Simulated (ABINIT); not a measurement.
Input of an ABINIT 10.8.3 (patched build) run:

The input run.abi:

```
ndtset 2

pp_dirpath "./"
pseudos "Cr.GGA_PBE-JTH.xml"

acell 2.714 2.714 4.41 Angstrom
rprim
     1.0000000000     0.0000000000     0.0000000000
    -0.5000000000     0.8660254038     0.0000000000
     0.0000000000     0.0000000000     1.0000000000
ntypat 1
znucl 24
natom 2
typat 1 1
xred
     0.6666666667     0.3333333333     0.7500000000
     0.3333333333     0.6666666667     0.2500000000

ecut 28.0
pawecutdg 50.0
pawxcdev 0

ixc 15

occopt 3
tsmear 0.05 eV

nsppol 2
spinat
     0.0000000000     0.0000000000     3.0000000000
     0.0000000000     0.0000000000     3.0000000000

nstep 100

iomode 3
prtwf 0
prteig 0
prtebands 0
prtden1 1

kptopt1 1
ngkpt1 9 9 5
nshiftk1 1
shiftk1 0.0 0.0 0.0
nband1 20
tolvrs1 1.0e-9

iscf2 -2
getden2 1
nband2 26
nbdbuf2 4
tolwfr2 1.0e-11
kptopt2 -7
ndivsm2 8
prteig2 1
kptbounds2
     0.0000000000     0.0000000000     0.0000000000
     0.5000000000     0.0000000000     0.0000000000
     0.3333333333     0.3333333333     0.0000000000
     0.0000000000     0.0000000000     0.0000000000
     0.0000000000     0.0000000000     0.5000000000
     0.5000000000     0.0000000000     0.5000000000
     0.3333333333     0.3333333333     0.5000000000
     0.0000000000     0.0000000000     0.5000000000
```

Potentials or basis: JTH PAW PBE v2.0.

Run with:

```console
$ abinit run.abi > log 2>&1
```

(1) What does it give for the pressure?

(2) Estimate the net moment.

(3) Estimate the band gap on the k mesh.

## Answers

(1) -20.6 GPa.

(2) 2.00 μB per cell.

(3) none (metal or under the smearing width).

Caveat: the PAW data sets were made with another functional, which shifts forces and pressure a little.

Time and hardware: the RPBE band structure behind this (2 atoms in its input) took 3.7 min of wall time on one thread of Arm Neoverse V2. The host was shared with other jobs, which can slow a run.
